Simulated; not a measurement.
# Te2W (Pmn2_1): a series of runs

One crystal, Te2W, is run at these levels: PBE, PBE+U; tasks: relaxation of cell and atoms.

All numbers are computed with an electronic-structure code; they aren't measurements. Logs are shortened: lines on timing, memory, paths and dates and some standing lists are left out, and cuts for length are marked.

## Step 1: Starting point

The structure is orthorhombic, space group Pmn2_1 (No. 31). Conventional cell: a = 3.496 Å, b = 6.282 Å, c = 14.070 Å, α = 90.00°, β = 90.00°, γ = 90.00°. W (site symmetry m) is surrounded by 6 Te at 2.71 to 2.82 Å and 2 W at 2.86 Å. W (site symmetry m) has 6 Te at 2.71 to 2.82 Å and 2 W at 2.86 Å as nearest neighbours. Te (site symmetry m) is surrounded by 3 W at 2.71 to 2.72 Å. Te (site symmetry m) is surrounded by 3 W at 2.81 Å. Around Te (site symmetry m) lie 3 W at 2.71 Å. Te (site symmetry m) is surrounded by 3 W at 2.82 Å.

## Step 2: Relaxation of cell and atoms, PBE

The input, input.yaml:

```yaml
crystal:
  lattice:
    - [3.496, 0.0, 0.0]
    - [0.0, 6.282, 0.0]
    - [0.0, 0.0, 14.07]
  atoms:
    - { symbol: W, position: [0.0, 0.9005, 0.5] }
    - { symbol: W, position: [0.5, 0.0995, 0.0] }
    - { symbol: W, position: [0.5, 0.5414, 0.5149] }
    - { symbol: W, position: [0.0, 0.4586, 0.0149] }
    - { symbol: Te, position: [0.5, 0.8002, 0.36] }
    - { symbol: Te, position: [0.0, 0.1998, 0.86] }
    - { symbol: Te, position: [0.0, 0.8517, 0.1107] }
    - { symbol: Te, position: [0.5, 0.1483, 0.6107] }
    - { symbol: Te, position: [0.5, 0.3559, 0.1551] }
    - { symbol: Te, position: [0.0, 0.6441, 0.6551] }
    - { symbol: Te, position: [0.0, 0.2941, 0.4035] }
    - { symbol: Te, position: [0.5, 0.7059, 0.9035] }
hamiltonian:
  xc: pbe
  pseudopotentials: { kind: paw }
kpoints:
  mp_grid: { grid: [8, 5, 2] }
scf:
  occupations: { method: fermi_dirac, width: 0.05 }
output:
  forces: true
  stress: true
  eigenvalues: true
relax:
  f_tol: 0.01
  max_steps: 40
  cell: { stress_tol: 0.05 }
```

Potentials or basis: built-in PAW.

On the command line:

```console
$ dft run input.yaml --threads 4 --pin off --max-ram 11264MiB --backend cpu --events-out ev --progress --plain --runs-dir out
```

Standard output:

```text
Warning: RAYON_NUM_THREADS=4 ignored (pool sized by the plan → 4); use --threads N
Engine: dft, aarch64-unknown-linux-gnu
Pseudopotentials: kind: paw
Pseudopotential: W, paw, valence charge 14, recommended cutoff 420 eV (normal), W.paw
Pseudopotential: Te, paw, valence charge 16, recommended cutoff 420 eV (normal), Te.paw
Functional definition: PBE
  parameter kappa = 0.804
  parameter beta = 0.06672455060314922
  exchange = pbe_x(kappa = kappa, mu = beta*pi^2/3)
  correlation = pbe_c(beta = beta)
Crystal: 12 atoms, lattice volume = 309.004 Å³
Basis set: ecut = 420 eV, 6041 PW (Γ), exchange–correlation on 48×90×192 points (8 copies of the dense FFT grid, shifted against one another)
Bands: 111, of which v1, the nominal top of the filled ones, is band 92 counted from 1 (91 counted from 0)
Symmetry: 4 space group operations
Space group: Pmn21 (ITA 31), of the structure as read, at distance tolerance 6.8e-5 Å
k-points: 30 of 80
Non-local potential: W, projectors of the file, l = 0: 3, l = 1: 2, l = 2: 2, l = 3: 1
Non-local potential: Te, projectors of the file, l = 0: 2, l = 1: 2, l = 2: 2, l = 3: 2
PAW form: soft (Blöchl's): semilocal exchange-correlation on the pseudo side does not see the compensation charge
PAW one-centre angular grid: W, 590 points (default); XC on 64 Gauss nodes
PAW one-centre angular grid: Te, 590 points (default); XC on 64 Gauss nodes
Initial density: superposition of atomic densities (neutral atoms: chi_scale 0, normalization atom), corrected by the library's trained network
Initial wavefunctions: pseudopotential atomic-orbital guess
Functional: x = pbe(κ = 0.804, μ = 0.2195149727645171), c = pbe(β = 0.06672455060314922)
SCF iter   1: F=—  HF=-97379.911930 eV  |F-HF|=—  |Δ(HF+E_count)|=         —  Δρ=3.91e-3  dr2=3.28e-2  ethr=1.77e-3  ⟨swp⟩=6.1  Hψ=14073  notcnv=0  defer=17
preconditioner: auto → LDOS  [metal: Δε(μ)=0.031 eV  Ē_g=7.545 eV  σ=0.050 eV  W_gap=0.15  n_scr=88 (ndim 8)  ℏωp=17.9 eV  f_vac=0.033  D(μ)=2.13/eV (n_scr^D=10)  β→1.0]
SCF iter   2: F=—  HF=-97379.940040 eV  |F-HF|=—  |Δ(HF+E_count)|=   2.81e-2  Δρ=2.51e-3  dr2=1.03e-1  ethr=1.78e-5  ⟨swp⟩=2.0  Hψ=6177  notcnv=0  defer=282
SCF iter   3: F=—  HF=-97379.929942 eV  |F-HF|=—  |Δ(HF+E_count)|=   1.01e-2  Δρ=1.25e-3  dr2=2.28e-2  ethr=1.78e-5  ⟨swp⟩=2.0  Hψ=5317  notcnv=0  defer=282
SCF iter   4: F=—  HF=-97379.927243 eV  |F-HF|=—  |Δ(HF+E_count)|=   2.70e-3  Δρ=3.02e-4  dr2=1.26e-3  ethr=1.24e-5  ⟨swp⟩=2.0  Hψ=3725  notcnv=0  defer=282
SCF iter   5: F=—  HF=-97379.927035 eV  |F-HF|=—  |Δ(HF+E_count)|=   2.08e-4  Δρ=5.26e-5  dr2=3.69e-5  ethr=6.85e-7  ⟨swp⟩=2.0  Hψ=3889  notcnv=0  defer=282
SCF iter   6: F=—  HF=-97379.926999 eV  |F-HF|=—  |Δ(HF+E_count)|=   3.62e-5  Δρ=2.05e-5  dr2=4.44e-6  ethr=2.00e-8  ⟨swp⟩=2.0  Hψ=4224  notcnv=0  defer=276
SCF iter   7: F=—  HF=-97379.926998 eV  |F-HF|=—  |Δ(HF+E_count)|=   2.92e-7  Δρ=6.75e-6  dr2=2.43e-7  ethr=2.41e-9  ⟨swp⟩=2.0  Hψ=3859  notcnv=0  defer=276
SCF iter   8: F=-97379.926999 eV  HF=-97379.926999 eV  |F-HF|=1.10e-8  |Δ(HF+E_count)|=   5.44e-8  Δρ=2.01e-6  dr2=7.99e-9  ethr=5.43e-11  ⟨swp⟩=10.6  Hψ=14282  notcnv=0
SCF 1 converged in 8 iterations: F = -97379.926999 eV  dr2 = 7.99e-9
[... 241 lines left out ...]
SCF converged after 7 iterations
Free energy (F): -97380.115299 eV
Harris-Foulkes:  -97380.115299 eV  (|F-HF|=1.75e-10)
Internal energy: -97380.098698 eV  (E = F + TS)
E sigma→0 (E₀):  -97380.106999 eV
Entropy (-TS):   -0.016600 eV (-1.383 meV/atom)
Fermi energy:    10.404864 eV
--- Per-component energies (eV) ---
  E_band       = -2887.626967
  E_kinetic    = 3245.779876
  E_local      = -19902.451878  (includes V_loc(G=0)·N_el)
  E_nonlocal   = -2475.144797
  E_hartree    = 10788.369832
  E_xc         = -2060.708686
  E_vxc        = -1786.723535  (∫ρ·V_xc dr)
  E_paw        = -71552.583528  (= ΣΔE_a)
  E_vpaw       = -3545.824499  (= ΣTr[D̂ρ^β])
  E_aug_tail   = -0.001691  (compensation charges beyond the density's cutoff)
  E_ewald      = -15423.357827
  E_smearing   = -0.016600  (= −TS)
  E_closure    = -0.000000  (closes the sum)
  Σ components = -97380.115299   (vs F -97380.115299, Δ=0.00e0)
--- Forces (eV/Å), atoms counted from 1 ---
  atom   1  W      0.00000000    -0.00155797    -0.00003178
  atom   2  W      0.00000000     0.00155797    -0.00003178
  atom   3  W      0.00000000     0.00160719     0.00001968
  atom   4  W      0.00000000    -0.00160719     0.00001968
  atom   5  Te     0.00000000    -0.00035421     0.00526147
  atom   6  Te     0.00000000     0.00035421     0.00526147
  atom   7  Te     0.00000000    -0.00034511    -0.00255108
  atom   8  Te     0.00000000     0.00034511    -0.00255108
  atom   9  Te     0.00000000    -0.00035926    -0.00524299
  atom  10  Te     0.00000000     0.00035926    -0.00524299
  atom  11  Te     0.00000000    -0.00036262     0.00254481
  atom  12  Te     0.00000000     0.00036262     0.00254481
  max |Σ_I F_I| component: 2.13e-7 eV/Å
--- Stress (GPa, compression-positive) ---
       -0.012941       0.000000       0.000000
        0.000000      -0.010816       0.000000
        0.000000       0.000000      -0.023053
  P = ⅓ Tr σ = -0.0156 GPa (-0.156 kbar)
--- Band table (eV; the first three rows and the last of 30) ---
  k-point 0: bands = ["-63.6937", "-63.6937", "-63.6599", "-63.6599", "-28.0767", "-28.0767", "-28.0747", "-28.0747", "-27.9945", "-27.9944", "-27.8936", "-27.8936", "-27.8919", "-27.8919", "-27.6835", "-27.6835", "-26.5614", "-26.5614", "-26.5560", "-26.5560", "-26.5455", "-26.5455", "-26.5428", "-26.5428", "-26.5234", "-26.5234", "-26.5169", "-26.5169", "-26.5031", "-26.5030", "-26.4935", "-26.4935", "-26.4926", "-26.4926", "-26.4836", "-26.4835", "-26.3669", "-26.3669", "-26.3663", "-26.3663", "-26.3517", "-26.3517", "-26.3502", "-26.3502", "-26.3005", "-26.3005", "-26.2918", "-26.2918", "-26.2525", "-26.2525", "-26.2492", "-26.2492", "-26.2486", "-26.2486", "-26.2399", "-26.2399", "-2.7291", "-2.6840", "-1.6278", "-1.5437", "-0.7548", "-0.7257", "-0.5410", "-0.5062", "4.3793", "4.4354", "4.6070", "4.9545", "5.5626", "5.6508", "6.2382", "6.2595", "7.3170", "7.6900", "7.8426", "7.8557", "7.9754", "7.9784", "8.0777", "8.4261", "8.7396", "8.8019", "8.9210", "9.2003", "9.3037", "9.6475", "9.7896", "9.8182", "10.0976", "10.1164", "10.4608", "10.4821", "11.3792", "11.4849", "11.6415", "11.6645", "11.8007", "12.2614", "12.3760", "12.7024", "12.8812", "12.9022", "13.6508", "13.8372", "13.8648", "13.8926", "13.9059", "13.9760", "14.5043", "14.6608", "14.7786"]
  k-point 1: bands = ["-63.6937", "-63.6937", "-63.6599", "-63.6599", "-28.0767", "-28.0767", "-28.0747", "-28.0747", "-27.9945", "-27.9945", "-27.8936", "-27.8936", "-27.8919", "-27.8919", "-27.6835", "-27.6835", "-26.5614", "-26.5614", "-26.5560", "-26.5560", "-26.5455", "-26.5455", "-26.5428", "-26.5428", "-26.5234", "-26.5234", "-26.5169", "-26.5169", "-26.5031", "-26.5031", "-26.4935", "-26.4935", "-26.4926", "-26.4926", "-26.4835", "-26.4835", "-26.3669", "-26.3669", "-26.3663", "-26.3663", "-26.3517", "-26.3517", "-26.3502", "-26.3502", "-26.3005", "-26.3005", "-26.2918", "-26.2918", "-26.2525", "-26.2525", "-26.2492", "-26.2492", "-26.2486", "-26.2486", "-26.2399", "-26.2399", "-2.7073", "-2.7073", "-1.5851", "-1.5851", "-0.7423", "-0.7423", "-0.5216", "-0.5216", "4.4063", "4.4063", "4.7663", "4.7663", "5.6010", "5.6010", "6.2719", "6.2719", "7.4912", "7.4912", "7.8491", "7.8491", "7.9769", "7.9769", "8.2632", "8.2632", "8.7518", "8.7518", "9.0128", "9.0128", "9.5245", "9.5245", "9.8041", "9.8041", "10.1248", "10.1248", "10.4710", "10.4710", "11.4149", "11.4149", "11.6530", "11.6530", "12.0450", "12.0450", "12.4842", "12.4842", "12.8914", "12.8914", "13.8415", "13.8415", "13.8775", "13.8775", "13.9141", "13.9141", "14.7439", "14.7439", "14.7946"]
  k-point 2: bands = ["-63.6937", "-63.6937", "-63.6599", "-63.6599", "-28.0778", "-28.0778", "-28.0748", "-28.0748", "-27.9945", "-27.9945", "-27.8935", "-27.8935", "-27.8915", "-27.8915", "-27.6819", "-27.6819", "-26.5613", "-26.5613", "-26.5560", "-26.5559", "-26.5454", "-26.5454", "-26.5429", "-26.5429", "-26.5234", "-26.5234", "-26.5170", "-26.5170", "-26.5031", "-26.5030", "-26.4935", "-26.4935", "-26.4927", "-26.4927", "-26.4835", "-26.4834", "-26.3670", "-26.3670", "-26.3663", "-26.3663", "-26.3517", "-26.3517", "-26.3504", "-26.3504", "-26.3004", "-26.3004", "-26.2918", "-26.2918", "-26.2526", "-26.2526", "-26.2499", "-26.2499", "-26.2486", "-26.2486", "-26.2400", "-26.2400", "-2.5962", "-2.5512", "-1.5772", "-1.5058", "-1.0338", "-1.0052", "-0.5873", "-0.5490", "4.3320", "4.4835", "5.1672", "5.2521", "5.7309", "5.7656", "6.2902", "6.3712", "7.1936", "7.3154", "7.8902", "7.9005", "8.0784", "8.0805", "8.1797", "8.2655", "8.4317", "8.4740", "9.1041", "9.1820", "9.3465", "9.5231", "9.7190", "9.7387", "10.0307", "10.0793", "10.2193", "10.2350", "11.1094", "11.2145", "11.4799", "11.4918", "11.8398", "12.1171", "12.4449", "12.8136", "13.1075", "13.1282", "13.6107", "13.7316", "13.8242", "13.9330", "14.0883", "14.1237", "14.4072", "14.5764", "14.9065"]
  k-point 29: bands = ["-63.6749", "-63.6749", "-63.6748", "-63.6748", "-28.1514", "-28.1514", "-28.1514", "-28.1514", "-27.9702", "-27.9702", "-27.9702", "-27.9702", "-27.7589", "-27.7589", "-27.7589", "-27.7589", "-26.5487", "-26.5487", "-26.5487", "-26.5487", "-26.5414", "-26.5414", "-26.5414", "-26.5414", "-26.5197", "-26.5197", "-26.5197", "-26.5197", "-26.4898", "-26.4898", "-26.4898", "-26.4898", "-26.4883", "-26.4883", "-26.4883", "-26.4883", "-26.3514", "-26.3514", "-26.3514", "-26.3514", "-26.3463", "-26.3463", "-26.3463", "-26.3463", "-26.3009", "-26.3009", "-26.3009", "-26.3009", "-26.2505", "-26.2505", "-26.2505", "-26.2505", "-26.2424", "-26.2424", "-26.2424", "-26.2424", "-0.6472", "-0.6472", "-0.6368", "-0.6368", "-0.1874", "-0.1874", "-0.1862", "-0.1862", "4.3359", "4.3359", "4.3437", "4.3437", "5.6043", "5.6043", "5.6087", "5.6087", "6.8103", "6.8103", "6.8654", "6.8654", "7.7123", "7.7123", "7.7942", "7.7942", "8.0906", "8.0906", "8.1766", "8.1766", "8.5602", "8.5602", "8.5794", "8.5794", "9.3458", "9.3458", "9.3690", "9.3690", "11.8097", "11.8097", "11.8515", "11.8515", "12.3093", "12.3093", "12.3833", "12.3833", "12.7317", "12.7317", "12.8770", "12.8770", "13.9658", "13.9658", "14.2340", "14.2340", "14.3674", "14.3674", "14.4960"]
--- Relaxed structure (16 steps of the walk, 14 accepted, 2 SCFs on fresh bases) ---
  F+E_penalty+E_count = -97380.11529868 eV   max|allowed force component| = 5.261e-3 eV/Å   (the final SCF, on the basis selected at the relaxed cell)
  cell:  # Å, volume = 353.4075 Å³
    - [3.502462602585051, 0.0, 0.0]
    - [0.0, 6.329096499136625, 0.0]
    - [0.0, 0.0, 15.942649203760997]
  atoms:
    - { symbol: W, position: [4.0169448449152157e-36, 0.9279509578592154, 0.5010318177793818] }
    - { symbol: W, position: [0.5000000000000001, 0.07204904214078471, 0.0010318177793817867] }
    - { symbol: W, position: [0.5000000000000001, 0.5717076288044013, 0.5137015809219762] }
    - { symbol: W, position: [4.0169448449152157e-36, 0.42829237119559893, 0.013701580921976337] }
    - { symbol: Te, position: [0.5000000000000001, 0.8303773657780401, 0.3760993248116391] }
    - { symbol: Te, position: [-5.795877561949097e-35, 0.1696226342219601, 0.876099324811639] }
    - { symbol: Te, position: [3.1561709495762417e-35, 0.8223497320921238, 0.09977030433993694] }
    - { symbol: Te, position: [0.5000000000000001, 0.17765026790787672, 0.5997703043399368] }
    - { symbol: Te, position: [0.5000000000000001, 0.33071714975728955, 0.1386340694121528] }
    - { symbol: Te, position: [3.1561709495762417e-35, 0.6692828502427108, 0.6386340694121526] }
    - { symbol: Te, position: [4.0169448449152157e-36, 0.32200918479742074, 0.414962902734913] }
    - { symbol: Te, position: [0.5000000000000001, 0.6779908152025795, 0.9149629027349128] }
```

It took 21 min on 4 threads of Arm Neoverse N1, shared host; peak memory 1.7 GiB.

What came out:

| Item | Value |
| --- | --- |
| Free energy | -97380.1153 eV |
| Relaxed volume | 29.45 Å³/atom |
| Relaxed cell | a = 3.502 Å, b = 6.329 Å, c = 15.943 Å, α = 90.00°, β = 90.00°, γ = 90.00° |
| Space group after relaxing (to 0.05 Å) | Pnma (No. 62) |
| Energy gained by relaxing | 15.7 meV/atom |
| Ionic steps | 16 |
| Pressure after relaxing | 0.0 GPa |
| Largest force after relaxing | 0.005 eV/Å |
| Band gap on the k mesh | none (metal or under the smearing width) |

Forces on the atoms (eV/Å):
```
W    0.000 -0.002  0.000
W    0.000  0.002  0.000
W    0.000  0.002  0.000
W    0.000 -0.002  0.000
Te   0.000  0.000  0.005
Te   0.000  0.000  0.005
Te   0.000  0.000 -0.003
Te   0.000  0.000 -0.003
Te   0.000  0.000 -0.005
Te   0.000  0.000 -0.005
Te   0.000  0.000  0.003
Te   0.000  0.000  0.003
```

Step by step:
```tsv
step	energy change (eV)	largest force (eV/Å)	volume (Å³)
1	0.0000	0.2192	309.00
2	-0.1081	0.0510	321.91
3	-0.1446	0.0561	328.54
4	-0.1662	0.1375	337.95
5	-0.1739	0.0406	348.94
6	-0.1754	0.0169	347.54
7	-0.1758	0.0270	346.79
8	-0.1760	0.0011	346.71
9	-0.1762	0.0093	346.59
10	-0.1765	0.0146	346.45
11	-0.1766	0.0066	346.46
12	-0.1865	0.0066	346.46
13	-0.1869	0.0043	347.84
14	-0.1871	0.0071	352.43
15	-0.1870	0.0053	353.41
16	-0.1883	0.0053	353.41
```

Final structure:
```
W Te
1.0
     3.50246    0.00000    0.00000
     0.00000    6.32910    0.00000
     0.00000    0.00000   15.94265
W Te
4 8
Direct
  0.00000 0.92795 0.50103
  0.50000 0.07205 0.00103
  0.50000 0.57171 0.51370
  0.00000 0.42829 0.01370
  0.50000 0.83038 0.37610
  0.00000 0.16962 0.87610
  0.00000 0.82235 0.09977
  0.50000 0.17765 0.59977
  0.50000 0.33072 0.13863
  0.00000 0.66928 0.63863
  0.00000 0.32201 0.41496
  0.50000 0.67799 0.91496
```

Caveat: the plane-wave basis is chosen anew once the cell has moved, so the energies of steps on either side of that aren't comparable; this functional lacks dispersion, which binds the layers, so the pressure and a relaxed spacing across them are unreliable. Zero-point motion and thermal expansion aren't in these numbers.

(Part 1 of 2 ends here.)
